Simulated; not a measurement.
PIr$_{2}$ squeezed and stretched

A database entry relaxed whole under r2SCAN (Fm-3m):

```xyz
3
Lattice="0.0000 2.7745 2.7745 2.7745 0.0000 2.7745 2.7745 2.7745 0.0000" Properties=species:S:1:pos:R:3 pbc="T T T"
P     0.0000    0.0000    0.0000
Ir    1.3872    1.3872    1.3872
Ir    4.1617    4.1617    4.1617
```

The cell was scaled uniformly, its shape held, and the atoms relaxed at each volume with plane-wave PAW DFT (r2SCAN, 500 eV, 10×10×10 Γ-centred mesh, fermi-dirac occupations of width 0.100 eV; no spin, no spin-orbit coupling). One row is withheld.

| volume (Å³/atom) | energy over the lowest (meV/atom) | pressure (GPa) |
| --- | --- | --- |
| 13.384 | 54.0 | 21.71 |
| 13.668 | 22.9 | 13.60 |
| 13.953 | 5.4 | 6.39 |
| 14.238 | 0.0 | -0.01 |
| 14.523 | 5.3 | -5.70 |
| 14.807 | ? | ? |
| 15.092 | 43.4 | -15.20 |

Fit the pressures of the other rows to the third-order Birch-Murnaghan form.

With f = [(V₀/V)^(2/3) − 1]/2 and P = 3B₀f(1 + 2f)^(5/2)[1 + 3(B₀′ − 4)f/2], least squares gives V₀ = 14.24 Å³ an atom, B₀ = 301 GPa and B₀′ = 4.9; the rows miss the fit by less than 0.01 GPa. The slope of the energies differs from these pressures by 0.09 GPa, since they are taken to zero smearing while pressures follow the free energy.

What does the withheld row hold?

The fit gives -10.73 GPa at 14.807 Å³; the run gave -10.74 GPa and 20.2 meV an atom.

Caveats: the shape of the cell was held; 0 K, fixed nuclei; the symmetry was kept, and this need not be the phase that is stable at 0 K; one mesh for all volumes; pressure is positive in compression.

Run times: 8 timed runs behind this (inputs of 3 atoms) took 4.7 to 7.6 s of wall time each (median 5 s), on 2 threads of Intel Xeon Platinum 8488C (Sapphire Rapids). Launch command: `dft run input.yaml --threads 2 --pin off --max-ram 5632MiB --backend cpu --events-out ev --progress --plain --runs-dir out`. The hosts were shared, so the times are rough. The program was a development build.
